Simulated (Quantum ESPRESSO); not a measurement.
Crystal: TiAu.

```
CELL_PARAMETERS angstrom
3.25400 0.00000 0.00000
0.00000 3.25400 0.00000
0.00000 0.00000 3.25400
ATOMIC_POSITIONS crystal
Au 0.00000 0.00000 0.00000
Ti 0.50000 0.50000 0.50000
```

Measurements of this composition are mostly on another form, of space group No. 51.

- Program: Quantum ESPRESSO 7.5
- Task: relaxation of cell and atoms
- Functional: PBEsol
- Dispersion: D3(BJ)
- Potentials or basis: GBRV 1.5 PBEsol
- Cutoff: 612 eV
- Density cutoff: 4898 eV
- k mesh: 8 × 8 × 8
- Occupations: fermi-dirac, width 0.05 eV
- Spin: no spin polarisation

At the start: pressure -9.6 GPa; volume 17.23 Å³/atom.

Problem. How do energy, volume and symmetry change on relaxing?

Solution. Over 4 steps the energy falls by 33.8 meV/atom and the volume is 16.16 Å³/atom (-6.2 %); space group Pm-3m (No. 221, to 0.05 Å).

The path:
```tsv
step	energy change (eV)	largest force (eV/Å)	pressure (GPa)	volume (Å³)
1	0.0000	0.0000	-9.64	34.46
2	-0.0383	0.0000	-6.64	33.70
3	-0.0673	0.0000	0.70	32.19
4	-0.0676	0.0000	-0.05	32.32
```

Final structure:
```
Au Ti
1.0
     3.18549    0.00000    0.00000
     0.00000    3.18549    0.00000
     0.00000    0.00000    3.18549
Au Ti
1 1
Direct
  0.00000 0.00000 0.00000
  0.50000 0.50000 0.50000
```

Caveat: pairwise dispersion overbinds metals, which lowers pressure and volume.

The PBEsol+D3(BJ) cell relaxation behind this (2 atoms in its input) needed 2 min of wall time on 2 MPI ranks of Intel Xeon at 2.5 GHz (Skylake/Cascade Lake). The host was shared, so the time is rough.
